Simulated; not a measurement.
Set up this calculation, as the native input.

- Task: single point
- Functional: PBEsol
- Potentials or basis: built-in PAW
- Cutoff: 420 eV (not typed: the program's choice for these potentials)
- k mesh: 6 × 6 × 6
- Occupations: fermi-dirac, width 0.05 eV
- Spin: collinear spin, ferromagnetic start
- Starting moments: [0.0, 0.0, 0.0, 0.0, 2.0, 2.0] μB
- Fixed moment: 4 μB

Crystal: CoSn2.

```xyz
6
Lattice="-3.1825 3.1825 2.7285 3.1825 -3.1825 2.7285 3.1825 3.1825 -2.7285" Properties=species:S:1:pos:R:3 pbc="T T T"
Sn    1.0057    2.1768    2.7285
Sn    2.1768   -1.0057    2.7285
Sn    2.1768    1.0057    0.0000
Sn    1.0057    4.1882    0.0000
Co    0.0000    0.0000    4.0927
Co    0.0000    0.0000    1.3642
```

One way to write it, as run:

input.yaml

```yaml
crystal:
  lattice:
    - [-3.1825, 3.1825, 2.7285]
    - [3.1825, -3.1825, 2.7285]
    - [3.1825, 3.1825, -2.7285]
  atoms:
    - { symbol: Sn, position: [0.842, 0.658, 0.5] }
    - { symbol: Sn, position: [0.342, 0.842, 0.184] }
    - { symbol: Sn, position: [0.158, 0.342, 0.5] }
    - { symbol: Sn, position: [0.658, 0.158, 0.816] }
    - { symbol: Co, position: [0.75, 0.75, 0.0], spin: 2.0 }
    - { symbol: Co, position: [0.25, 0.25, 0.0], spin: 2.0 }
hamiltonian:
  xc: pbesol
  pseudopotentials: { kind: paw }
magnetization:
  spin_polarized: true
  initial_magnetization: 4.0
  spin_locking: { lock_magnetization: hard }
kpoints:
  mp_grid: { grid: [6, 6, 6] }
scf:
  occupations: { method: fermi_dirac, width: 0.05 }
  lower_state_search: "off"
output:
  forces: true
  stress: true
  eigenvalues: true
```

Potentials or basis: built-in PAW.

The run is started by

```sh
$ dft run input.yaml --threads 2 --pin off --max-ram 5632MiB --backend cpu --events-out ev --progress --plain --runs-dir out
```

It gave:

```
Pressure        : 2.6 GPa
Largest force   : 0.633 eV/Å
Net moment      : 4.00 μB per cell
Absolute moment : 4.03 μB per cell
Site moments    : Sn +0.09; Co +1.62 μB
```

Caveat: the total moment is fixed, so each spin has its own Fermi level; the PAW data sets come from PBE, with cores solved anew for the run's functional, which leaves a small shift of forces and pressure; the thresholds are loose for stress.

Run time: 30 s on 2 threads of Arm Neoverse N1, with other jobs on the host, peak memory 0.57 GiB.
